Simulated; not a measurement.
**Relaxation of Ir**

Theory: DFT PBEsol, scalar-relativistic, plane waves, PAW. Run with 420 eV cutoff, 18×18×18 k-mesh, Gaussian smearing of 0.10 eV, no spin polarisation.

What was changed in Pt: Pt → Ir on all its sites, cell and atoms relaxed.

Spin–orbit coupling is left out, which can shift energies with elements as heavy as these.

Command:

```bash
dft run input.yaml --threads 1 --pin off --max-ram 2560MiB --backend cpu --events-out ev --progress --plain --runs-dir out
```

Input:

```yaml
crystal:
  lattice:
    - [0.0, 1.9174316248, 1.9174316248]
    - [1.9174316248, 0.0, 1.9174316248]
    - [1.9174316248, 1.9174316248, 0.0]
  atoms:
    - { symbol: Ir, position: [0.0, 0.0, 0.0] }
basis:
  ecutwfc: 420
kpoints:
  mp_grid: { grid: [18, 18, 18] }
hamiltonian:
  xc: pbesol
scf:
  occupations: { method: gaussian, width: 0.1 }
output:
  forces: true
  stress: true
  eigenvalues: true
relax:
  adjacent_minimum: "off"
  f_tol: 0.01
  max_steps: 60
  cell: { stress_tol: 0.1 }
```

F is the free energy. Steps run on the plane waves of an earlier cell, but the last one, and at times one on the way, on a freshly chosen basis, so a repeated geometry can differ a little in energy.

Steps:

```json
{"step": "1", "F − F(1) (eV)": "0.0000", "largest force component (eV/Å)": "0.000", "V (Å³/atom)": "14.099", "P (GPa)": "-1.38"}
{"step": "2", "F − F(1) (eV)": "0.0004", "largest force component (eV/Å)": "0.000", "V (Å³/atom)": "13.957", "P (GPa)": "2.56"}
{"step": "3", "F − F(1) (eV)": "-0.0002", "largest force component (eV/Å)": "0.000", "V (Å³/atom)": "14.049", "P (GPa)": "-0.02"}
{"step": "4", "F − F(1) (eV)": "-0.0002", "largest force component (eV/Å)": "0.000", "V (Å³/atom)": "14.049", "P (GPa)": "-0.01"}
```

Relaxed structure:

```cif
data_structure
_symmetry_space_group_name_H-M 'P 1'
_symmetry_Int_Tables_number 1
_cell_length_a 2.7084
_cell_length_b 2.7084
_cell_length_c 2.7084
_cell_angle_alpha 60.000
_cell_angle_beta 60.000
_cell_angle_gamma 60.000
_cell_volume 14.05
loop_
_atom_site_label
_atom_site_type_symbol
_atom_site_fract_x
_atom_site_fract_y
_atom_site_fract_z
_atom_site_occupancy
Ir1 Ir 0.00000 0.00000 0.00000 1
```

The structure is cubic, space group Fm-3m (No. 225). The conventional cell has a = 3.830 Å, b = 3.830 Å, c = 3.830 Å, α = 90.00°, β = 90.00°, γ = 90.00°. Ir (site symmetry m-3m) is surrounded by 12 Ir at 2.71 Å.

The run converged. Time: 7.5 s on 1 thread of Arm Neoverse V2, on a shared host, peak memory 0.3 GiB.